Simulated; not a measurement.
**Lattice energy of solid Sb4Cl16F4**

Theory: DFT PBE+D3(BJ), scalar-relativistic, plane waves, PAW.

Plane waves to 420 eV, a k mesh through Γ of 4×4×4 on the computed 24-atom cell and Gaussian smearing (0.02 eV); no spin polarisation.

The relaxed primitive cell holds 1 Sb4Cl16F4 (symmetry kept; residual pressure -0.01 GPa). Each molecule is also computed alone in a box with 9 Å or more between images, first as cut from the crystal, then relaxed.

```
CELL_PARAMETERS angstrom
-6.48393 6.48393 3.93147
6.48393 -6.48393 3.93147
6.48393 6.48393 -3.93147
ATOMIC_POSITIONS crystal
Sb 0.55418 0.32853 0.32377
Sb 0.76960 0.44582 0.77435
Sb 0.67147 0.99524 0.22565
Sb 0.00476 0.23040 0.67623
Cl 0.25414 0.02149 0.30894
Cl 0.71255 0.94520 0.69106
Cl 0.97851 0.28745 0.23264
Cl 0.05480 0.74586 0.76736
Cl 0.09649 0.08374 0.59081
Cl 0.49431 0.90351 0.98725
Cl 0.91626 0.50706 0.01275
Cl 0.49294 0.50569 0.40919
Cl 0.62583 0.55136 0.81187
Cl 0.18604 0.37417 0.92553
Cl 0.44864 0.26051 0.07447
Cl 0.73949 0.81396 0.18813
Cl 0.23506 0.52023 0.62836
Cl 0.39330 0.76494 0.28517
Cl 0.47977 0.10813 0.71483
Cl 0.89187 0.60670 0.37164
F 0.81959 0.11497 0.45623
F 0.65874 0.36336 0.54377
F 0.88503 0.34126 0.70461
F 0.63664 0.18041 0.29539
```

Question: How strongly is the crystal bound?

Answer: -1.459 eV (-140.8 kJ/mol) a molecule against the relaxed free molecules, without zero-point or thermal terms. Free molecules keep the site symmetry that they have in the crystal, and one conformer stands for all of a formula. The molecules are strained by 0.081 eV each in the crystal, which takes 661.1 Å³ a molecule. The gap on the mesh is 1.33 eV in the crystal and 1.91 eV between the free molecule's highest filled and lowest empty level.

Spin-orbit coupling is left out.

Cost: 3 runs of about 46 core-minutes in all, on Arm Neoverse V1 (shared hosts).